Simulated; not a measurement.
Clean, relaxed (100) surface of InAs, space group F-43m (No. 216) (top face towards +c; atoms held fixed, by place in the list: 1, 2, 3):

```xyz
6
Lattice="4.3045 0.0000 0.0000 0.0000 4.3045 0.0000 0.0000 0.0000 24.6093" Properties=species:S:1:pos:R:3 pbc="T T T"
As    0.0000    2.1522    8.5000
In    2.1522    2.1522   10.0219
As    2.1522    0.0000   11.5437
In    0.0000    0.0000   13.0236
As    0.0000    2.1522   14.5874
In    2.1522    2.1522   16.1646
```

Level of theory: DFT PBEsol, scalar-relativistic, plane waves, PAW. Cutoff 420 eV; k points 7×7×1 on the computed 6-atom cell (Γ-centred); Gaussian smearing, width 0.10 eV; no spin polarisation. The cell repeats along c with a dipole correction in the vacuum.

Pt (atom) is adsorbed on the top face, one adsorbate per 18.5 Å², and relaxed from 2 starting sites (fractions of a and b). E_ads counts from the clean slab and the free adsorbate (spin-polarised where it has unpaired electrons); negative means bound. Heights count from the highest slab atom after relaxation. Δφ is the top face's. Δp counts per cell along +c. Bonded neighbours lie within 1.25 times the sum of covalent radii (1.35 for H) and, on that scale, within 12 % of the closest. With the adsorbate the cell is lengthened along c to keep the vacuum.

| start | ends at | E_ads (eV) | height (Å) | shortest contact | Δφ (eV) | Δp (e·Å) |
| --- | --- | --- | --- | --- | --- | --- |
| top (In) at (0.50, 0.50) | (0.50, 0.50), 1 bonded neighbour (In) | -3.58 | 2.45 | Pt–In 2.45 Å | +0.71 | -0.064 |
| bridge (In-In) at (0.50, 0.00) | (0.50, 0.00), 2 bonded neighbours (In) | -4.83 | 1.46 | Pt–In 2.60 Å | +1.04 | -0.106 |

Among the sites tried, the lowest end comes from the bridge (In-In) at (0.50, 0.00) start; other sites may lie lower.

Each end is the local minimum or symmetric point that its start leads to. The slab is only 7.6 Å thick, so the energies aren't converged with thickness.

The adsorbed runs have no spin polarisation, so weakly bound open-shell ends lie too high.

Wall-clock times, where recorded: PBEsol cell relaxation (2 atoms), 39 s on one thread; PBEsol relaxation (3 runs, 6 to 7 atoms), 62 s to 2.5 min each on 2 threads; PBEsol single point, 7.2 min on one thread. They ran on various Arm Neoverse and Intel Xeon processors (where recorded). The times give a sense of scale, and aren't a controlled comparison. Some hosts were shared with other jobs. The program was a development build.
